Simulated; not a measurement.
Runs of the program on HfCo. Symmetry: Cmcm, No. 63, orthorhombic system. The conventional cell has a = 3.166 Å, b = 9.398 Å, c = 4.180 Å, α = 90.00°, β = 90.00°, γ = 90.00°. Hf (site symmetry m2m) is surrounded by 7 Co at 2.58 to 2.67 Å. Around Co (site symmetry m2m) lie 7 Hf at 2.58 to 2.67 Å and 2 Co at 2.63 Å. The cell comes from a database or a generator and needn't be the stable form of this composition.

```csv
U,gap on the mesh (eV),pressure (GPa),moment (μB),largest force (eV/Å)
"Co d U = 2 eV, Hf d U = 2 eV",none,-5.9,0.00,(c)
"Co d U = 4 eV, Hf d U = 4 eV",none,0.0,0.00,0.13
"Co d U = 3 eV, Hf d U = 3 eV",none,(b),0.00,0.08
"Co d U = 5 eV, Hf d U = 5 eV",none,4.3,0.00,0.21
"Co d U = 6 eV, Hf d U = 6 eV",none,9.9,0.40,(a)
```

Alike in all rows: task single point; level LDA+U; potentials or basis built-in PAW; spin collinear, antiferromagnetic start; cell as given; k mesh 7 × 7 × 5; cutoff (eV) 420; smearing fermi-dirac 0.05 eV.

Fill in the values left out.

(a) 0.43; (b) -3.3; (c) 0.09.

Caveats: the magnetic or orbital state may not be the lowest; the PAW data sets come from PBE, with cores solved anew for the run's functional, which leaves a small shift of forces and pressure; the U is typed as a test and isn't derived for this compound; the starting moments weren't kept (some runs).

A k mesh can miss the band edges, and the runs leave out spin-orbit coupling on Hf.

A gap of «none» marks a metal or a gap under the smearing width.

Runs at the PBE level aren't shown here.

Run times: 5 timed runs behind this (LDA+U single point; inputs of 4 atoms) needed 2.8 to 7.7 min of wall time each (median 3.6 min), on 2 threads of Arm Neoverse V1. Launch command: `dft run input.yaml --threads 2 --pin off --max-ram 5632MiB --backend cpu --events-out ev --progress --plain --runs-dir out`. The hosts were shared, so the times are rough. The program was a development build.
